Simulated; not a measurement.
The calculation used an electronic-structure code, DFT PBE, scalar-relativistic, plane waves, PAW.

Levels along Γ–M–K–Γ–A–L–H–A | L–M | H–K, in eV from the Fermi level, sorted by energy at each point. Points in fractions of the primitive reciprocal vectors: Γ (0.000 0.000 0.000), M (0.500 0.000 0.000), K (0.333 0.333 0.000), A (0.000 0.000 0.500), L (0.500 0.000 0.500), H (0.333 0.333 0.500).
```
point  k (1/Å, with 2π)  band 11  band 12  band 13  band 14  band 15  band 16  band 17
    Γ             0.000    -2.85    -1.72     0.37     0.37     1.06     1.06     1.41
    -             0.180    -2.69    -1.67     0.23     0.48     0.97     1.17     1.36
    -             0.361    -2.23    -1.52    -0.18     0.73     0.79     1.24     1.46
    -             0.541    -1.61    -1.35    -0.73     0.56     0.99     1.36     1.89
    -             0.722    -1.49    -1.21    -1.09     0.81     0.86     1.97     2.11
    -             0.902    -2.13    -1.23    -1.13     0.64     1.84     2.00     2.34
    -             1.083    -2.83    -1.36    -1.20     0.53     1.79     2.62     3.10
    M             1.263    -3.23    -1.42    -1.24     0.49     1.72     2.77     3.08
    -             1.367    -3.19    -1.36    -1.23     0.32     1.74     2.88     3.05
    -             1.472    -3.07    -1.22    -1.20    -0.06     1.77     2.65     2.99
    -             1.576    -2.88    -1.21    -0.95    -0.49     1.83     2.11     2.87
    -             1.680    -2.62    -1.22    -0.91    -0.62     1.61     1.92     2.72
    -             1.784    -2.34    -1.28    -1.26    -0.25     1.16     2.02     2.56
    -             1.888    -2.04    -1.58    -1.33     0.13     0.78     2.13     2.40
    K             1.993    -1.80    -1.80    -1.38     0.46     0.46     2.26     2.26
    -             2.201    -2.00    -1.66    -1.10     0.03     0.75     2.06     2.52
    -             2.409    -1.91    -1.32    -0.76    -0.14     0.45     2.04     2.79
    -             2.618    -1.55    -1.11    -0.27    -0.17    -0.05     2.20     2.33
    -             2.826    -1.23    -1.17    -0.99     0.24     0.56     1.60     2.34
    -             3.035    -2.03    -1.46    -0.35     0.61     0.91     1.12     1.62
    -             3.243    -2.63    -1.65     0.18     0.51     0.93     1.20     1.34
    Γ             3.451    -2.85    -1.72     0.37     0.37     1.06     1.06     1.41
    -             3.537    -2.75    -1.71     0.38     0.38     1.05     1.05     1.43
    -             3.622    -2.51    -1.65     0.40     0.40     1.03     1.03     1.49
    -             3.707    -2.19    -1.56     0.44     0.44     0.98     0.98     1.59
    -             3.792    -1.87    -1.47     0.49     0.49     0.92     0.92     1.73
    -             3.878    -1.60    -1.38     0.56     0.56     0.86     0.86     1.90
    -             3.963    -1.41    -1.32     0.63     0.63     0.78     0.78     2.10
    A             4.048    -1.32    -1.32     0.70     0.70     0.70     0.70     2.31
    -             4.229    -1.24    -1.24     0.55     0.55     0.81     0.81     2.21
    -             4.409    -1.04    -1.04     0.19     0.19     1.10     1.10     1.97
    -             4.590    -0.95    -0.95    -0.03    -0.03     1.50     1.50     1.69
    -             4.770    -1.33    -1.33     0.23     0.23     1.53     1.53     1.72
    -             4.950    -1.80    -1.80     0.46     0.46     1.67     1.67     1.76
    -             5.131    -2.15    -2.15     0.45     0.45     1.60     1.60     2.30
    L             5.311    -2.28    -2.28     0.43     0.43     1.58     1.58     2.60
    -             5.415    -2.24    -2.24     0.43     0.43     1.52     1.52     2.46
    -             5.520    -2.14    -2.14     0.45     0.45     1.39     1.39     2.18
    -             5.624    -2.00    -2.00     0.47     0.47     1.22     1.22     1.86
    -             5.728    -1.85    -1.85     0.52     0.52     1.07     1.07     1.56
    -             5.832    -1.73    -1.73     0.59     0.59     0.95     0.95     1.31
    -             5.936    -1.67    -1.67     0.70     0.70     0.88     0.88     1.13
    H             6.041    -1.65    -1.65     0.75     0.75     0.85     0.85     1.06
    -             6.249    -1.65    -1.65     0.71     0.71     0.85     0.85     1.13
    -             6.457    -1.51    -1.51     0.49     0.49     0.99     0.99     1.21
    -             6.666    -1.18    -1.18     0.07     0.07     1.15     1.15     1.51
    -             6.874    -0.78    -0.78    -0.29    -0.29     1.33     1.33     1.86
    -             7.083    -0.94    -0.94     0.03     0.03     1.21     1.21     1.94
    -             7.291    -1.22    -1.22     0.51     0.51     0.84     0.84     2.18
    A             7.499    -1.32    -1.32     0.70     0.70     0.70     0.70     2.31
    L             7.499    -2.28    -2.28     0.43     0.43     1.58     1.58     2.60
    -             7.585    -2.49    -2.07     0.03     0.84     1.31     1.86     2.40
    -             7.670    -2.69    -1.88    -0.34     1.07     1.22     2.15     2.28
    -             7.755    -2.87    -1.71    -0.65     0.87     1.49     2.29     2.44
    -             7.840    -3.02    -1.58    -0.91     0.71     1.62     2.44     2.69
    -             7.926    -3.13    -1.49    -1.09     0.59     1.67     2.62     2.90
    -             8.011    -3.21    -1.43    -1.20     0.51     1.71     2.73     3.04
    M             8.096    -3.23    -1.42    -1.24     0.49     1.72     2.77     3.08
    H             8.096    -1.65    -1.65     0.75     0.75     0.85     0.85     1.06
    -             8.181    -1.66    -1.66     0.30     0.70     0.70     1.16     1.16
    -             8.267    -1.68    -1.68    -0.18     0.61     0.61     1.35     1.35
    -             8.352    -1.71    -1.71    -0.60     0.54     0.54     1.58     1.58
    -             8.437    -1.75    -1.75    -0.94     0.50     0.50     1.81     1.81
    -             8.522    -1.77    -1.77    -1.18     0.47     0.47     2.03     2.03
    -             8.608    -1.79    -1.79    -1.33     0.46     0.46     2.19     2.19
    K             8.693    -1.80    -1.80    -1.38     0.46     0.46     2.26     2.26
```

The cell has space group P6_3/mmc, 4 atoms and 26 electrons in the valence of the PAW potentials, and holds 2 elements, among them H; it is relaxed at this level.

Cutoff 420 eV, k mesh 18×18×10. No spin polarisation.

**Question.** Which material gives these bands?

**Answer.** TiH, conventional cell a = 2.872 Å, b = 2.872 Å, c = 5.265 Å, α = 90.00°, β = 90.00°, γ = 120.00°. Other compounds weren't ruled out.

Another cell of TiH relaxed alike, in P4_2/mmc, lies 227 meV/atom lower, so this cell isn't the stable form at this level.

It was relaxed from a Materials Project cell.

Wall times with 4 atoms in the input, where recorded: PBE cell relaxation (2 runs), 25 to 31 s each; PBE single point, 32 s. They ran on one thread of Intel Xeon Platinum 8488C (Sapphire Rapids). Launch command: `dft run input.yaml --threads 1 --pin off --max-ram 2560MiB --backend cpu --events-out ev --progress --plain --runs-dir out`. The times give a sense of scale, and aren't a controlled comparison. The hosts were shared, and the program was a development build.
